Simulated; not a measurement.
AlCo:

```
Co Al
1.0
     2.81940    0.00000    0.00000
     0.00000    2.81940    0.00000
     0.00000    0.00000    2.81940
Co Al
1 1
Direct
  0.50000 0.50000 0.50000
  0.00000 0.00000 0.00000
```

The cell is a database's computed one.

Program: an electronic-structure code. Alike in all runs: task single point; level PBEsol; potentials or basis built-in PAW; cell as given; cutoff (eV) 420; smearing fermi-dirac 0.05 eV.

Task: Order these runs on this cell by their pressure, lowest first.
A. spin collinear, ferromagnetic start; fixed moment (μB) 1.5; k mesh 8 × 8 × 8
B. spin collinear, random start; k mesh 9 × 9 × 9
C. spin collinear, ferromagnetic start; fixed moment (μB) 4.0; k mesh 8 × 8 × 8
D. spin collinear, ferromagnetic start; fixed moment (μB) 3.0; k mesh 8 × 8 × 8
E. spin collinear, ferromagnetic start; fixed moment (μB) 2.0; k mesh 8 × 8 × 8

Result: B (0.7 GPa), A (12.6 GPa), E (19.4 GPa), D (39.9 GPa), C (62.9 GPa).

Caveats: the PAW data sets come from PBE, with cores solved anew for the run's functional, which leaves a small shift of forces and pressure; the total moment is fixed, so each spin has its own Fermi level (some runs); the thresholds are loose for stress (some runs); the pressure on the cell as given is tens of GPa (some runs); the starting moments weren't kept (some runs).

Run times: 5 timed runs behind this (PBEsol single point; inputs of 2 atoms) took 0.87 to 1.8 s of wall time each (median 1.4 s), on 2 threads of AMD EPYC 7R13 (Zen 3). Launch command: `dft run input.yaml --threads 2 --pin off --max-ram 5632MiB --backend cpu --events-out ev --progress --plain --runs-dir out`. The hosts were shared, so the times are rough. The program was a development build.
